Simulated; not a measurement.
NiSe (Sederholmite):

```
CELL_PARAMETERS angstrom
3.66130 0.00000 0.00000
-1.83065 3.17078 0.00000
0.00000 0.00000 5.35620
ATOMIC_POSITIONS crystal
Se 0.66667 0.33333 0.75000
Se 0.33333 0.66667 0.25000
Ni 0.00000 0.00000 0.50000
Ni 0.00000 0.00000 0.00000
```

```yaml
Program: an electronic-structure code
Task: relaxation of cell and atoms
Functional: PBEsol
Potentials_or_basis: built-in PAW
Cutoff: "420 eV (not typed: the program's choice for these potentials)"
k_mesh: 8 × 8 × 5
Occupations: fermi-dirac, width 0.05 eV
Spin: collinear spin, ferromagnetic start
Starting_moments: "[0.0, 0.0, 1.0, 1.0] μB"
```

At the start: volume 15.55 Å³/atom.

Task: How do energy, volume and symmetry change on relaxing?

Result: It ends after 5 steps and the volume is 14.73 Å³/atom (-5.2 %); space group P6_3/mmc (No. 194, to 0.05 Å); moment 0.00 μB per cell.

The path:
```csv
step,energy change (eV),largest force (eV/Å),volume (Å³)
1,0.0000,0.0000,62.18
2,-0.0808,0.0000,59.59
3,-0.0878,0.0000,58.78
4,-0.0880,0.0000,58.94
5,-0.0872,0.0000,58.94
```

Final structure:
```
CELL_PARAMETERS angstrom
3.64699 0.00000 0.00000
-1.82350 3.15839 0.00000
0.00000 0.00000 5.11669
ATOMIC_POSITIONS crystal
Se 0.66667 0.33333 0.75000
Se 0.33333 0.66667 0.25000
Ni 0.00000 0.00000 0.50000
Ni 0.00000 0.00000 0.00000
```

Caveat: the plane-wave basis is chosen anew once the cell has moved, so the energies of steps on either side of that aren't comparable; the PAW data sets come from PBE, with cores solved anew for the run's functional, which leaves a small shift of forces and pressure; the starting moments weren't kept.

Time and hardware: the PBEsol cell relaxation behind this (4 atoms in its input) took 22 s of wall time on 2 threads of Intel Xeon Platinum 8375C (Ice Lake), with a peak memory of 0.52 GiB. The command was `dft run input.yaml --threads 2 --pin off --max-ram 5632MiB --backend cpu --events-out ev --progress --plain --runs-dir out`. The host was shared with other jobs. The program was a development build.
